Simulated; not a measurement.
**ScAl3C3: a short molecular-dynamics run**

What does ScAl3C3 do over 30 steps of 2 fs under a Langevin thermostat at 600 K? The cell is a database structure of 14 atoms, taken as it stands, without a relaxation.

Program: an electronic-structure code. Level of theory: DFT PBE, plane waves, PAW, scalar-relativistic, no spin polarisation. These are calculated values, not measurements.

**1. Starting point**

The cell holds 14 atoms (C6Al6Sc2): a = 3.322 Å, b = 3.322 Å, c = 16.609 Å, α = 90.00°, β = 90.00°, γ = 120.00°.

As a file:

```
CELL_PARAMETERS angstrom
3.32166 0.00000 0.00000
-1.66083 2.87664 0.00000
0.00000 0.00000 16.60928
ATOMIC_POSITIONS crystal
C 0.33330 0.66670 0.25000
C 0.66660 0.33330 0.75000
C 0.33330 0.66670 0.58760
C 0.66660 0.33330 0.08760
C 0.33330 0.66670 0.91240
C 0.66670 0.33340 0.41240
Sc 0.00000 0.00000 0.00000
Sc 0.00000 0.00000 0.50000
Al 0.33330 0.66670 0.12930
Al 0.66660 0.33330 0.62930
Al 0.33330 0.66670 0.37070
Al 0.66670 0.33340 0.87070
Al 0.33330 0.66670 0.75000
Al 0.66660 0.33330 0.25000
```

**2. The run**

Contents of input.yaml:

```yaml
crystal:
  lattice:
    - [3.321659, 0.0, 0.0]
    - [-1.660829, 2.876645, 0.0]
    - [0.0, 0.0, 16.609283]
  atoms:
    - { symbol: C, position: [0.3333, 0.6667, 0.25] }
    - { symbol: C, position: [0.6666, 0.3333, 0.75] }
    - { symbol: C, position: [0.3333, 0.6667, 0.5876] }
    - { symbol: C, position: [0.6666, 0.3333, 0.0876] }
    - { symbol: C, position: [0.3333, 0.6667, 0.9124] }
    - { symbol: C, position: [0.6667, 0.3334, 0.4124] }
    - { symbol: Sc, position: [0.0, 0.0, 0.0] }
    - { symbol: Sc, position: [0.0, 0.0, 0.5] }
    - { symbol: Al, position: [0.3333, 0.6667, 0.1293] }
    - { symbol: Al, position: [0.6666, 0.3333, 0.6293] }
    - { symbol: Al, position: [0.3333, 0.6667, 0.3707] }
    - { symbol: Al, position: [0.6667, 0.3334, 0.8707] }
    - { symbol: Al, position: [0.3333, 0.6667, 0.75] }
    - { symbol: Al, position: [0.6666, 0.3333, 0.25] }
kpoints:
  mp_grid: { grid: [5, 5, 1] }
magnetization:
  spin_polarized: false
scf:
  occupations: { method: fermi_dirac, width: 0.05 }
hamiltonian:
  pseudopotentials: { kind: paw }
  xc: pbe
basis:
  ecutwfc: 420
md:
  timestep: 2.0
  n_steps: 30
  ensemble: nvt_langevin
  temperature: 600.0
  initial_velocities: maxwell_boltzmann
  seed: 234465
```

Run with:

```console
$ dft run input.yaml --threads 2 --pin off --max-ram 2560MiB --backend cpu --events-out ev --progress --plain --runs-dir out
```

Log:

```text
Warning: md: disabling space-group detection — thermal motion breaks the input geometry's symmetry, so no spatial operation reduces the k-mesh or symmetrises the density; time reversal is kept, so that k and −k are solved as one point where they differ and the mesh holds both, and exact exchange and, on two spinor components, a DFT+U term hold to it where the run has them: on two components no moment then forms, and a state that bears one, which a typed moment (crystal.atoms[].spin; refused beside efield: under a hybrid functional) reaches, can lie lower, under hf by electronvolts; crystal.symmetry.detect: false (a key that needs symmetry detection or time reversal refuses this as the deck is read) with time_reversal: false beside it drops time reversal too
Warning: RAYON_NUM_THREADS=2 ignored (pool sized by the plan → 2); use --threads N
Engine: dft, aarch64-unknown-linux-gnu
Pseudopotentials: kind: paw
Pseudopotential: C, paw, valence charge 4, recommended cutoff 420 eV (normal), C.paw
Pseudopotential: Sc, paw, valence charge 11, recommended cutoff 420 eV (normal), Sc.paw
Pseudopotential: Al, paw, valence charge 3, recommended cutoff 420 eV (normal), Al.paw
Functional definition: PBE
  parameter kappa = 0.804
  parameter beta = 0.06672455060314922
  exchange = pbe_x(kappa = kappa, mu = beta*pi^2/3)
  correlation = pbe_c(beta = beta)
Crystal: 14 atoms, lattice volume = 158.706 Å³
Basis set: ecut = 420 eV, 3163 PW (Γ), exchange–correlation on 48×48×240 points (8 copies of the dense FFT grid, shifted against one another)
Bands: 46, of which v1, the nominal top of the filled ones, is band 32 counted from 1 (31 counted from 0)
Symmetry: 1 space group operations
k-points: 13 of 25 (time reversal used)
Non-local potential: C, projectors of the file, l = 0: 2, l = 1: 2, l = 2: 1
Non-local potential: Sc, projectors of the file, l = 0: 3, l = 1: 2, l = 2: 3, l = 3: 1
Non-local potential: Al, projectors of the file, l = 0: 2, l = 1: 2, l = 2: 1
PAW form: soft (Blöchl's): semilocal exchange-correlation on the pseudo side does not see the compensation charge
PAW one-centre angular grid: C, 110 points (default); XC on 64 Gauss nodes
PAW one-centre angular grid: Sc, 590 points (default); XC on 64 Gauss nodes
PAW one-centre angular grid: Al, 110 points (default); XC on 64 Gauss nodes
Initial density: superposition of atomic densities (neutral atoms: chi_scale 0, normalization atom), corrected by the library's trained network
Initial wavefunctions: pseudopotential atomic-orbital guess
Functional: x = pbe(κ = 0.804, μ = 0.2195149727645171), c = pbe(β = 0.06672455060314922)
SCF iter   1: F=—  HF=-9006.950334 eV  |F-HF|=—  |Δ(HF+E_count)|=         —  Δρ=1.57e-3  dr2=3.98e-3  ethr=1.77e-3  ⟨swp⟩=6.0  Hψ=2687  notcnv=0  defer=14
preconditioner: auto → Resta (q_TF=auto, 2.345 Å⁻¹)  ε∞=6.2  [insulator: Δε(μ)=0.151 eV  Ē_g=8.954 eV  σ=0.050 eV  W_gap=0.53  n_scr=42 (ndim 8)  ℏωp=20.4 eV  f_vac=0.000  D(μ)=0.99/eV (n_scr^D=4)  ε∞_Penn≈6.2]
SCF iter   2: F=—  HF=-9006.949869 eV  |F-HF|=—  |Δ(HF+E_count)|=   4.65e-4  Δρ=8.53e-4  dr2=1.38e-3  ethr=6.21e-6  ⟨swp⟩=2.2  Hψ=867  notcnv=0  defer=38
SCF iter   3: F=—  HF=-9006.950051 eV  |F-HF|=—  |Δ(HF+E_count)|=   1.82e-4  Δρ=1.26e-4  dr2=2.60e-5  ethr=2.16e-6  ⟨swp⟩=2.2  Hψ=706  notcnv=0  defer=38
SCF iter   4: F=—  HF=-9006.949996 eV  |F-HF|=—  |Δ(HF+E_count)|=   5.53e-5  Δρ=4.28e-5  dr2=3.25e-6  ethr=4.07e-8  ⟨swp⟩=2.0  Hψ=726  notcnv=0  defer=38
SCF iter   5: F=—  HF=-9006.949930 eV  |F-HF|=—  |Δ(HF+E_count)|=   6.64e-5  Δρ=6.29e-6  dr2=7.30e-8  ethr=5.08e-9  ⟨swp⟩=2.0  Hψ=687  notcnv=0  defer=38
SCF iter   6: F=-9006.949930 eV  HF=-9006.949930 eV  |F-HF|=1.33e-9  |Δ(HF+E_count)|=   1.06e-8  Δρ=1.46e-6  dr2=4.47e-9  ethr=2.19e-11  ⟨swp⟩=4.0  Hψ=1795  notcnv=0
SCF 1 converged in 6 iterations: F = -9006.949930 eV  dr2 = 4.47e-9
md step     0: t =     0.00 fs  T =   557.1 K  F+E_penalty+E_count = -9006.94992973 eV  E_kin = 1.008228 eV  (6 SCF iters)
[... 11 lines left out ...]
md step     1: t =     2.00 fs  T =   512.6 K  F+E_penalty+E_count = -9006.93329913 eV  E_kin = 0.927645 eV  (6 SCF iters)
[... 9 lines left out ...]
md step     2: t =     4.00 fs  T =   471.4 K  F+E_penalty+E_count = -9006.86438941 eV  E_kin = 0.853060 eV  (6 SCF iters)
[... 1 line left out ...]
md step     3: t =     6.00 fs  T =   380.2 K  F+E_penalty+E_count = -9006.75864940 eV  E_kin = 0.688067 eV  (6 SCF iters)
md step     4: t =     8.00 fs  T =   293.3 K  F+E_penalty+E_count = -9006.65429771 eV  E_kin = 0.530846 eV  (6 SCF iters)
md step     5: t =    10.00 fs  T =   240.5 K  F+E_penalty+E_count = -9006.57342894 eV  E_kin = 0.435256 eV  (5 SCF iters)
md step     6: t =    12.00 fs  T =   182.7 K  F+E_penalty+E_count = -9006.51710743 eV  E_kin = 0.330554 eV  (5 SCF iters)
md step     7: t =    14.00 fs  T =   165.9 K  F+E_penalty+E_count = -9006.48938621 eV  E_kin = 0.300281 eV  (5 SCF iters)
md step     8: t =    16.00 fs  T =   179.5 K  F+E_penalty+E_count = -9006.49180086 eV  E_kin = 0.324818 eV  (5 SCF iters)
md step     9: t =    18.00 fs  T =   263.7 K  F+E_penalty+E_count = -9006.51330344 eV  E_kin = 0.477146 eV  (5 SCF iters)
md step    10: t =    20.00 fs  T =   318.3 K  F+E_penalty+E_count = -9006.52288641 eV  E_kin = 0.575991 eV  (6 SCF iters)
md step    11: t =    22.00 fs  T =   365.2 K  F+E_penalty+E_count = -9006.50009532 eV  E_kin = 0.660942 eV  (5 SCF iters)
md step    12: t =    24.00 fs  T =   323.5 K  F+E_penalty+E_count = -9006.44666393 eV  E_kin = 0.585469 eV  (5 SCF iters)
md step    13: t =    26.00 fs  T =   300.4 K  F+E_penalty+E_count = -9006.38871270 eV  E_kin = 0.543671 eV  (5 SCF iters)
md step    14: t =    28.00 fs  T =   262.0 K  F+E_penalty+E_count = -9006.34402938 eV  E_kin = 0.474196 eV  (7 SCF iters)
md step    15: t =    30.00 fs  T =   220.4 K  F+E_penalty+E_count = -9006.32359136 eV  E_kin = 0.398895 eV  (5 SCF iters)
md step    16: t =    32.00 fs  T =   214.3 K  F+E_penalty+E_count = -9006.33369063 eV  E_kin = 0.387826 eV  (5 SCF iters)
md step    17: t =    34.00 fs  T =   257.1 K  F+E_penalty+E_count = -9006.36547323 eV  E_kin = 0.465318 eV  (5 SCF iters)
md step    18: t =    36.00 fs  T =   324.7 K  F+E_penalty+E_count = -9006.40816236 eV  E_kin = 0.587591 eV  (5 SCF iters)
md step    19: t =    38.00 fs  T =   373.7 K  F+E_penalty+E_count = -9006.44715162 eV  E_kin = 0.676208 eV  (7 SCF iters)
md step    20: t =    40.00 fs  T =   374.3 K  F+E_penalty+E_count = -9006.45558363 eV  E_kin = 0.677438 eV  (11 SCF iters)
md step    21: t =    42.00 fs  T =   355.8 K  F+E_penalty+E_count = -9006.42578275 eV  E_kin = 0.643784 eV  (5 SCF iters)
md step    22: t =    44.00 fs  T =   331.3 K  F+E_penalty+E_count = -9006.37042114 eV  E_kin = 0.599594 eV  (5 SCF iters)
md step    23: t =    46.00 fs  T =   255.8 K  F+E_penalty+E_count = -9006.30592629 eV  E_kin = 0.462945 eV  (5 SCF iters)
md step    24: t =    48.00 fs  T =   208.6 K  F+E_penalty+E_count = -9006.25095508 eV  E_kin = 0.377501 eV  (5 SCF iters)
md step    25: t =    50.00 fs  T =   226.7 K  F+E_penalty+E_count = -9006.23166665 eV  E_kin = 0.410213 eV  (5 SCF iters)
md step    26: t =    52.00 fs  T =   286.5 K  F+E_penalty+E_count = -9006.25380465 eV  E_kin = 0.518476 eV  (5 SCF iters)
md step    27: t =    54.00 fs  T =   343.2 K  F+E_penalty+E_count = -9006.29105396 eV  E_kin = 0.621111 eV  (5 SCF iters)
md step    28: t =    56.00 fs  T =   366.0 K  F+E_penalty+E_count = -9006.33058911 eV  E_kin = 0.662367 eV  (5 SCF iters)
md step    29: t =    58.00 fs  T =   410.0 K  F+E_penalty+E_count = -9006.36553671 eV  E_kin = 0.741876 eV  (5 SCF iters)
[... 12 lines left out ...]
md step    30: t =    60.00 fs  T =   455.4 K  F+E_penalty+E_count = -9006.38768538 eV  E_kin = 0.824095 eV  (9 SCF iters)
SCF converged after 9 iterations
Free energy (F): -9006.387685 eV
Harris-Foulkes:  -9006.387685 eV  (|F-HF|=6.95e-9)
Internal energy: -9006.378295 eV  (E = F + TS)
E sigma→0 (E₀):  -9006.382990 eV
Entropy (-TS):   -0.009391 eV (-0.671 meV/atom)
Fermi energy:    10.169303 eV
--- Per-component energies (eV) ---
  E_band       = -134.401914
  E_kinetic    = 1224.251660
  E_local      = -2817.737318  (includes V_loc(G=0)·N_el)
  E_nonlocal   = 382.866612
  E_hartree    = 1088.569915
  E_xc         = -750.290953
  E_vxc        = -809.059507  (∫ρ·V_xc dr)
  E_paw        = -5309.928492  (= ΣΔE_a)
  E_vpaw       = -291.865082  (= ΣTr[D̂ρ^β])
  E_aug_tail   = 0.000049  (compensation charges beyond the density's cutoff)
  E_ewald      = -2824.109767
  E_smearing   = -0.009391  (= −TS)
  E_closure    = -0.000000  (closes the sum)
  Σ components = -9006.387685   (vs F -9006.387685, Δ=0.00e0)
--- Forces (eV/Å), atoms counted from 1 ---
  atom   1  C      0.88499458    -1.76431411    -0.99007579
  atom   2  C      0.19198705    -0.28194057    -1.03305757
  atom   3  C      0.30746809    -0.62117284    -0.15804173
  atom   4  C     -0.10935309    -0.66659746    -0.37663609
  atom   5  C      1.35733571     0.23476266     0.45802247
  atom   6  C     -0.05782609    -0.16739704     0.83996428
  atom   7  Sc     0.07083351     0.15254925     0.37949579
  atom   8  Sc     0.19756122    -0.51789924     0.71067539
  atom   9  Al    -0.53116642     0.65625283    -0.39688253
  atom  10  Al    -0.71059319     0.13866292     0.25786459
  atom  11  Al    -0.14258312     0.83887699     0.15905830
  atom  12  Al    -0.75637159     0.42240674     0.18133335
  atom  13  Al    -0.06870299     0.07287357     0.12575600
  atom  14  Al    -0.63358592     1.50293628    -0.15754097
  max |Σ_I F_I| component: 6.45e-5 eV/Å
--- MD trajectory: 30 steps, t = 0.0 → 60.0 fs ---
  final state: T = 455.4 K   F+E_penalty+E_count = -9006.38768538 eV   E_kin = 0.824095 eV
```

It took 88 s on 2 threads of Arm Neoverse V2, shared host; peak memory 0.46 GiB.

**3. What the atoms did**

One step in 2; energies are changes from step 0; msd is the mean square displacement from the start, the centre of mass held:

| time (fs) | T (K) | potential energy change (meV/atom) | msd Sc (Å²) | msd C (Å²) | msd Al (Å²) |
| --- | --- | --- | --- | --- | --- |
| 0.0 | 557 | 0.0 | 0.000 | 0.000 | 0.000 |
| 4.0 | 471 | 6.1 | 0.001 | 0.001 | 0.001 |
| 8.0 | 293 | 21.1 | 0.002 | 0.004 | 0.003 |
| 12.0 | 183 | 30.9 | 0.004 | 0.006 | 0.005 |
| 16.0 | 179 | 32.7 | 0.006 | 0.008 | 0.007 |
| 20.0 | 318 | 30.5 | 0.008 | 0.008 | 0.009 |
| 24.0 | 324 | 35.9 | 0.010 | 0.009 | 0.010 |
| 28.0 | 262 | 43.3 | 0.013 | 0.011 | 0.012 |
| 32.0 | 214 | 44.0 | 0.015 | 0.012 | 0.013 |
| 36.0 | 325 | 38.7 | 0.018 | 0.012 | 0.013 |
| 40.0 | 374 | 35.3 | 0.020 | 0.014 | 0.013 |
| 44.0 | 331 | 41.4 | 0.021 | 0.017 | 0.013 |
| 48.0 | 209 | 49.9 | 0.021 | 0.020 | 0.013 |
| 52.0 | 287 | 49.7 | 0.021 | 0.022 | 0.014 |
| 56.0 | 366 | 44.2 | 0.021 | 0.021 | 0.014 |
| 60.0 | 455 | 40.2 | 0.021 | 0.020 | 0.016 |

time (fs), T (K) and a bar:
```
      0.0        557 ##############################
      2.0        513 ###########################
      6.0        380 ################
      8.0        293 ##########
     10.0        241 ######
     14.0        166 
     16.0        179 #
     18.0        264 #######
     20.0        318 ############
     24.0        324 ############
     26.0        300 ##########
     28.0        262 #######
     32.0        214 ####
     34.0        257 #######
     36.0        325 ############
     40.0        374 ################
     42.0        356 ###############
     44.0        331 #############
     46.0        256 #######
     50.0        227 #####
     52.0        287 #########
     54.0        343 ##############
     58.0        410 ###################
     60.0        455 ######################
```

**4. Positions and forces**

Positions (Å) and forces (eV/Å):

```xyz
14
Lattice="3.322 0.000 0.000 -1.661 2.877 0.000 0.000 0.000 16.609" Properties=species:S:1:pos:R:3:forces:R:3 pbc="T T T" time_fs=8.0 T=293 dE=0.2956
C     0.000    1.903    4.165    0.118    0.059   -0.238
C     1.685    0.949   12.530   -0.942   -0.417   -2.061
C     0.033    1.902    9.715    0.119    0.621    0.397
C     1.690    1.000    1.391    0.118   -0.434    0.699
C     0.023    1.952   15.204   -0.524   -0.367   -0.455
C     1.658    1.020    6.882   -0.342   -0.836    0.011
Sc   -0.013   -0.054    0.003    0.181    0.412   -0.521
Sc   -0.025    0.027    8.291    0.182   -0.080    0.056
Al    0.052    1.931    2.133   -0.420    0.083   -0.044
Al    1.720    1.005   10.439   -0.523   -0.653    0.352
Al   -0.036    1.892    6.167    0.487    0.764   -0.134
Al    1.615    0.957   14.428    0.593    0.146    1.876
Al   -0.023    1.884   12.478    1.043    0.658    0.080
Al    1.666    0.945    4.150   -0.090    0.045   -0.017
14
Lattice="3.322 0.000 0.000 -1.661 2.877 0.000 0.000 0.000 16.609" Properties=species:S:1:pos:R:3:forces:R:3 pbc="T T T" time_fs=18.0 T=264 dE=0.4366
C    -0.010    1.898    4.139    0.581   -0.110   -0.003
C     1.660    0.909   12.466   -0.153    0.174   -0.605
C     0.061    1.905    9.687    0.145    0.925    0.230
C     1.717    1.020    1.337    0.185   -0.736    1.165
C     0.008    1.962   15.209   -0.540   -0.787   -0.759
C     1.645    1.043    6.889   -0.315   -1.008   -0.387
Sc   -0.032   -0.088    0.003    0.376    0.754   -0.676
Sc   -0.034    0.059    8.277    0.261   -0.193    0.379
Al    0.105    1.942    2.120   -0.858    0.043   -0.126
Al    1.757    1.047   10.422   -0.819   -1.033    0.273
Al   -0.051    1.895    6.172    0.590    0.921   -0.348
Al    1.580    0.925   14.442    0.794    0.501    0.908
Al   -0.012    1.867   12.498    0.254    0.238   -0.113
Al    1.679    0.928    4.153   -0.502    0.312    0.063
14
Lattice="3.322 0.000 0.000 -1.661 2.877 0.000 0.000 0.000 16.609" Properties=species:S:1:pos:R:3:forces:R:3 pbc="T T T" time_fs=26.0 T=300 dE=0.5612
C    -0.018    1.892    4.124    1.005   -0.206   -0.051
C     1.600    0.875   12.365    1.068    1.189    1.699
C     0.097    1.954    9.680   -0.403    0.461    0.075
C     1.762    0.971    1.368   -0.241   -0.095    0.380
C     0.003    1.947   15.174   -0.801   -1.037   -0.171
C     1.604    0.985    6.897    0.373   -0.151   -0.991
Sc   -0.048   -0.100   -0.009    0.497    0.594   -0.068
Sc   -0.042    0.096    8.272    0.283   -0.377    0.518
Al    0.122    1.944    2.107   -0.671   -0.403    0.316
Al    1.759    1.057   10.421   -0.460   -0.723   -0.536
Al   -0.047    1.913    6.150    0.095    0.329    0.258
Al    1.542    0.895   14.494    1.175    0.794   -1.104
Al    0.006    1.890   12.487   -0.983   -0.838   -0.318
Al    1.694    0.913    4.168   -0.937    0.466   -0.007
14
Lattice="3.322 0.000 0.000 -1.661 2.877 0.000 0.000 0.000 16.609" Properties=species:S:1:pos:R:3:forces:R:3 pbc="T T T" time_fs=34.0 T=257 dE=0.5845
C     0.011    1.871    4.101    0.621    0.337    0.384
C     1.597    0.906   12.337    0.905    0.619    1.920
C     0.082    2.007    9.648   -0.346   -0.134    0.183
C     1.793    0.931    1.421   -0.570    0.450   -0.610
C    -0.015    1.887   15.152   -1.012   -0.362   -0.053
C     1.589    0.911    6.850    0.578    0.821   -0.726
Sc   -0.061   -0.111   -0.028    0.462    0.432    0.600
Sc   -0.044    0.127    8.280    0.352   -0.493    0.007
Al    0.116    1.945    2.106   -0.327   -0.834    0.567
Al    1.757    1.055   10.401   -0.585   -0.256   -0.473
Al   -0.038    1.922    6.130   -0.042   -0.403    0.272
Al    1.520    0.882   14.508    1.474    0.326   -1.513
Al   -0.011    1.896   12.485   -0.830   -0.415   -0.283
Al    1.702    0.922    4.199   -0.679   -0.087   -0.275
14
Lattice="3.322 0.000 0.000 -1.661 2.877 0.000 0.000 0.000 16.609" Properties=species:S:1:pos:R:3:forces:R:3 pbc="T T T" time_fs=42.0 T=356 dE=0.5241
C     0.066    1.871    4.095   -1.139    0.474    0.784
C     1.644    0.964   12.439   -0.596   -0.467   -0.477
C     0.031    2.058    9.635    0.175   -0.608    0.116
C     1.784    0.896    1.448   -0.501    0.854   -1.027
C    -0.065    1.814   15.125   -0.507    0.411    0.205
C     1.595    0.897    6.753    0.641    1.054    0.460
Sc   -0.073   -0.116   -0.032    0.364    0.263    0.680
Sc   -0.039    0.148    8.280    0.342   -0.456   -0.503
Al    0.112    1.938    2.126   -0.311   -1.129    0.375
Al    1.755    1.058   10.376   -0.990    0.128    0.873
Al   -0.015    1.922    6.132   -0.270   -0.618   -0.486
Al    1.527    0.879   14.488    1.079   -0.154   -0.790
Al   -0.046    1.897   12.488    0.670    0.535    0.188
Al    1.671    0.927    4.234    1.045   -0.285   -0.399
14
Lattice="3.322 0.000 0.000 -1.661 2.877 0.000 0.000 0.000 16.609" Properties=species:S:1:pos:R:3:forces:R:3 pbc="T T T" time_fs=52.0 T=287 dE=0.6961
C     0.055    1.924    4.141   -0.958   -0.985   -0.030
C     1.647    1.013   12.514   -1.392   -1.285   -2.226
C     0.016    2.084    9.639    0.236   -0.715   -0.006
C     1.743    0.921    1.464   -0.362    0.046   -0.830
C    -0.178    1.788   15.096    1.313    0.660    0.594
C     1.640    0.930    6.684    0.280    0.374    1.186
Sc   -0.075   -0.105   -0.018    0.202    0.178    0.427
Sc   -0.032    0.163    8.254    0.286   -0.492   -0.355
Al    0.090    1.897    2.162   -0.379   -0.237    0.106
Al    1.735    1.073   10.365   -0.879    0.264    1.204
Al   -0.002    1.899    6.126   -0.157    0.134   -0.480
Al    1.554    0.866   14.455   -0.623   -0.173    0.369
Al   -0.073    1.904   12.500    1.457    1.211    0.342
Al    1.655    0.913    4.257    0.975    1.021   -0.300
14
Lattice="3.322 0.000 0.000 -1.661 2.877 0.000 0.000 0.000 16.609" Properties=species:S:1:pos:R:3:forces:R:3 pbc="T T T" time_fs=60.0 T=455 dE=0.5622
C    -0.040    1.974    4.185    0.885   -1.764   -0.990
C     1.584    0.994   12.450    0.192   -0.282   -1.033
C    -0.008    2.088    9.630    0.307   -0.621   -0.158
C     1.703    0.952    1.447   -0.109   -0.667   -0.377
C    -0.193    1.816   15.082    1.357    0.235    0.458
C     1.681    0.964    6.692   -0.058   -0.167    0.840
Sc   -0.060   -0.095   -0.004    0.071    0.153    0.379
Sc   -0.030    0.164    8.210    0.198   -0.518    0.711
Al    0.067    1.843    2.205   -0.531    0.656   -0.397
Al    1.703    1.083   10.390   -0.711    0.139    0.258
Al    0.023    1.881    6.112   -0.143    0.839    0.159
Al    1.560    0.845   14.439   -0.756    0.422    0.181
Al   -0.070    1.939   12.500   -0.069    0.073    0.126
Al    1.674    0.937    4.279   -0.634    1.503   -0.158
```

**5. Summary of results**

| quantity | value |
| --- | --- |
| length | 30 steps of 2 fs |
| temperature, first and last step | 557 and 455 K |
| temperature, second half | mean 313 K, from 209 to 455 K |
| potential energy, second half | +43 meV/atom from the start |
| mean square displacement, second half | Sc 0.019, C 0.017, Al 0.013 Å² |

Against a set 600 K the second half averages 313 K with a spread of 74 K (in equilibrium 14 atoms would scatter by about 131 K, over a far longer run); 43 meV/atom has gone into potential energy, and a thermostat that acts over some 100 fs has not made it up in 60 fs. The farthest move is 0.22 Å, and the typical spacing of atoms 2.0 Å: no atom has changed site so far. Averages from a run of 60 fs with 14 atoms are rough.
